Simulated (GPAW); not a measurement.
Runs of GPAW 26.7.0 on Lu. Symmetry: P6_3/mmc, No. 194, hexagonal system. The conventional cell has a = 3.503 Å, b = 3.503 Å, c = 5.551 Å, α = 90.00°, β = 90.00°, γ = 120.00°. Lu (site symmetry -6m2) has 12 Lu at 3.43 to 3.50 Å as nearest neighbours. 

| task | level | potentials or basis | spin | cell | optimizer | fmax | max steps | target pressure | band path | gap on the mesh (eV) | pressure (GPa) | relaxed volume (Å³/atom) |
| --- | --- | --- | --- | --- | --- | --- | --- | --- | --- | --- | --- | --- |
| relaxation of cell and atoms | MS2 | GPAW PAW data sets (gpaw-data 1.2.1), pw | off | relaxed to 5 GPa | LBFGS | 0.02 eV/Å | 100 | 5 GPa | - | none | 4.9 | - |
| relaxation of cell and atoms | LDA | the program's PAW data sets (release 1.2.1) made for this functional, pw | off | relaxed | BFGS | 0.01 eV/Å | 60 | - | - | none | 0.0 | 26.15 |
| band structure | r2SCAN | GPAW PAW data sets (gpaw-data 1.2.1), pw | SOC, no magnetisation | as given | - | - | - | - | GMKGALHA,LM,KH | - | 0.0 | - |
| relaxation of cell and atoms | r2SCAN | GPAW PAW data sets (gpaw-data 1.2.1), pw | off | relaxed | BFGS | 0.02 eV/Å | 60 | - | - | none | 0.0 | (a) |

Alike in all rows: k mesh 5 × 5 × 3; cutoff (eV) 800; smearing fermi-dirac 0.05 eV; the mesh is coarse, so values aren't converged.

**Question.** Fill in the values left out.

**Answer.** (a) 29.44.

Caveats: all runs use coarse meshes; one-centre terms of the f shell are cut off; the real-space grid changes only in steps as the cell moves (some runs); the PAW data sets were made with another functional, which shifts forces and pressure a little (some runs); the volume moved by -11 % from the deposited cell, more than functionals usually miss (some runs); spin-orbit coupling was added after a scalar SCF, so levels and gaps hold it while energy, forces, pressure and moments don't (some runs); this program's spin-orbit splittings come out too wide for heavy elements (some runs).

A k mesh can miss the band edges, and rows without SOC leave out spin-orbit coupling on Lu.

A gap of «none» marks a metal or a gap under the smearing width.

Runs at the PBE level aren't shown here.

Wall times with 2 atoms in the input: LDA cell relaxation, 3.6 min; r2SCAN cell relaxation, 6.1 min; r2SCAN band structure, 10 min; MS2 cell relaxation, 14 min. They ran on one thread of Arm Neoverse V1 or Arm Neoverse V2. This isn't a like-for-like benchmark. The hosts were shared with other jobs, which can slow a run.
